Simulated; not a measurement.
CuF2:

```
Cu F
1.0
     3.32000    0.00000    0.00000
     0.00000    4.54000    0.00000
    -2.78687    0.00000    4.55893
Cu F
2 4
Direct
  0.00000 0.50000 0.50000
  0.00000 0.00000 0.00000
  0.25600 0.20000 0.80000
  0.74400 0.70000 0.70000
  0.74400 0.80000 0.20000
  0.25600 0.30000 0.30000
```

```yaml
Program: an electronic-structure code
Task: relaxation of cell and atoms
Functional: r2SCAN
Potentials_or_basis: built-in PAW
Cutoff: "500 eV (not typed: the program's choice for these potentials)"
k_mesh: 9 × 6 × 6
Occupations: fermi-dirac, width 0.05 eV
Spin: no spin polarisation
```

At the start: volume 11.45 Å³/atom.

Task: How do energy, volume and symmetry change on relaxing?

Result: It ends after 7 steps and the volume is 11.42 Å³/atom (-0.3 %); space group P2_1/c (No. 14, to 0.05 Å).

Step by step:
| step | energy change (eV) | largest force (eV/Å) | volume (Å³) |
| --- | --- | --- | --- |
| 1 | 0.0000 | 0.2935 | 68.72 |
| 2 | -0.0168 | 0.2118 | 68.63 |
| 3 | -0.0330 | 0.0275 | 68.32 |
| 4 | -0.0331 | 0.0133 | 68.61 |
| 5 | -0.0334 | 0.0076 | 68.50 |
| 6 | -0.0333 | 0.0014 | 68.53 |
| 7 | -0.0331 | 0.0012 | 68.53 |

Final structure:
```cif
data_structure
_symmetry_space_group_name_H-M 'P 1'
_symmetry_Int_Tables_number 1
_cell_length_a 3.2534
_cell_length_b 4.6167
_cell_length_c 5.3340
_cell_angle_alpha 90.000
_cell_angle_beta 121.194
_cell_angle_gamma 90.000
_cell_volume 68.53
loop_
_atom_site_label
_atom_site_type_symbol
_atom_site_fract_x
_atom_site_fract_y
_atom_site_fract_z
_atom_site_occupancy
Cu1 Cu 0.00000 0.50000 0.50000 1
Cu2 Cu 0.00000 0.00000 0.00000 1
F1 F 0.23981 0.20794 0.79235 1
F2 F 0.76019 0.70794 0.70765 1
F3 F 0.76019 0.79206 0.20765 1
F4 F 0.23981 0.29206 0.29235 1
```

Caveat: the plane-wave basis is chosen anew once the cell has moved, so the energies of steps on either side of that aren't comparable; the run has no spin polarisation; the PAW data sets come from PBE, with cores solved anew for the run's functional, which leaves a small shift of forces and pressure.

Run time: a run of the r2SCAN cell relaxation behind this (6 atoms in its input) took 4.7 min on 2 threads of Arm Neoverse N1, with a peak memory of 0.72 GiB. Command: `dft run input.yaml --threads 2 --pin off --max-ram 5632MiB --backend cpu --events-out ev --progress --plain --runs-dir out`. The host was shared with other jobs. The program was a development build.
